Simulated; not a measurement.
Two states of GdMg$_{2}$

```
Gd Mg
1.0
     4.34299    4.34299    8.68598
     8.68598    4.34299    4.34299
     4.34299    8.68598    4.34299
Gd Mg
4 8
Direct
  0.00000 0.00000 0.00000
  0.50000 0.50000 0.50000
  0.12500 0.12500 0.12500
  0.62500 0.62500 0.62500
  0.31250 0.31250 0.31250
  0.81250 0.81250 0.81250
  0.06250 0.56250 0.06250
  0.56250 0.06250 0.56250
  0.06250 0.56250 0.56250
  0.56250 0.06250 0.06250
  0.06250 0.06250 0.56250
  0.56250 0.56250 0.06250
```

The numbers come from plane-wave PAW DFT: PBE, with U_eff = 7.23 eV on Gd f (all-electron-ortho-atomic projectors), 420 eV, 4×4×4 Γ-centred k points, fermi-dirac occupations (width 0.1 eV). Nothing was relaxed.

State A: Gd1 down, Gd2 up, Gd3 down, Gd4 up (collinear spin). State B: Gd1 up, Gd2 up, Gd3 up, Gd4 up (collinear spin).

Problem. Which state is lower, and how do they differ?

Solution. State B is lower by 17.7 meV an atom at zero smearing.

| state | free energy (meV/atom) | largest moment in a small sphere (μB) | net moment (μB/cell) | gap on mesh (eV) | pressure (GPa) | largest force (eV/Å) |
| --- | --- | --- | --- | --- | --- | --- |
| A | 18.2 | 7.40 | 0.00 | metal | -1.2 | 0.01 |
| B | 0.0 | 7.59 | 32.96 | metal | -1.0 | 0.01 |

Origin: a database entry at a rescaled volume. Caveats: the k mesh is coarse if the cell is a metal.

Of two timed runs behind this (inputs of 12 atoms), the shorter took 2.5 min of wall time and the longer 3.9 min, on 2 threads (processor not recorded). The program was a development build.
